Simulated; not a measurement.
## Charge transition levels of the S vacancy in MoS₂, term by term

Level of theory: DFT LDA, scalar-relativistic, plane waves, PAW. Run with 420 eV cutoff, 2×2×2 k-mesh, Gaussian smearing of 0.01 eV, collinear spin in charge -1 alone.

Host crystal, relaxed:

```xyz
6
Lattice="3.1222 0.0000 0.0000 -1.5611 2.7039 0.0000 0.0000 0.0000 12.0794" Properties=species:S:1:pos:R:3 pbc="T T T"
Mo    1.5611    0.9013    3.0199
Mo    0.0000    1.8026    9.0596
S     1.5611    0.9013    7.5054
S     0.0000    1.8026    4.5740
S     1.5611    0.9013   10.6138
S     0.0000    1.8026    1.4657
```

The S vacancy was set at (0.667, 0.333, 0.621) of the host cell, in a supercell of 42 sites (714 Å³), relaxed at fixed cell in each charge q, from a start with the atoms near it displaced at random. The host's Kohn–Sham gap is 0.71 eV and its static dielectric constant 12.9 (mean). For each charge: the supercell's free energy over the neutral one with q electrons exchanged at the valence band top, F(q) − F(0) + qE_v; the image-charge term; and the term that aligns the potential far from the defect with the host's.

```tsv
q	F(q) − F(0) + qE_v (eV)	image charge (eV)	alignment (eV)
0	0.000	0.000	-0.001
-1	0.269	0.133	0.327
```

Add the terms and find the levels between neighbouring charges, ε(q/q′) = [A(q′) − A(q)]/(q − q′), with and without the two corrections.

A(q): -0.001 eV for 0, 0.730 eV for -1.
| level | corrected (eV over E_v) | uncorrected (eV) |
| --- | --- | --- |
| (0/-1) | 0.73 | 0.27 |

As a check, a point charge in a simple cubic cell of this volume has q²αe²/(2εL) = 0.177 q² eV (e² = 14.40 eV Å, α = 2.837, L = 8.94 Å); the shape of the real cell and the anisotropy of ε can change it somewhat. The term grows as q², so it pushes donor levels down and acceptor levels up. The program doubts the alignment for q = -1, so levels beside it are uncertain by about that term.

Which of these charges is lowest with the Fermi level at the valence band top, at mid-gap and at the conduction band bottom?

The line A(q) + qE_F that lies lowest gives the charge: 0 at E_F = 0.00 eV, 0 at E_F = 0.35 eV, 0 at E_F = 0.71 eV. (0/-1) falls outside this Kohn–Sham gap, so the change of charge isn't reached within it; the real gap is usually wider and may hold a localised level, while a level that comes from a carrier in the host's bands only marks the band edge and moves with it. In charge -1 the cell has partly filled levels, from a carrier spread over the host's bands, a defect level that the small cell broadens into a band, or a degenerate defect level, so the levels beside it are doubtful. In charge -1 the extra carrier may sit in the host's bands, sampled away from their edge; a term of -0.02 eV would put the level beside it at that edge (it also undoes corrections that don't apply to a spread carrier) and isn't included above. Without the alignment that the program doubts, the level (0/-1) would lie at 0.40 eV, inside the gap, so these runs don't decide whether the defect changes charge there. Charges beyond those computed could lie lower near the band edges.

Cost: 3 runs of about 14 core-minutes in all, on Intel Xeon 6975P-C (Granite Rapids) (shared hosts).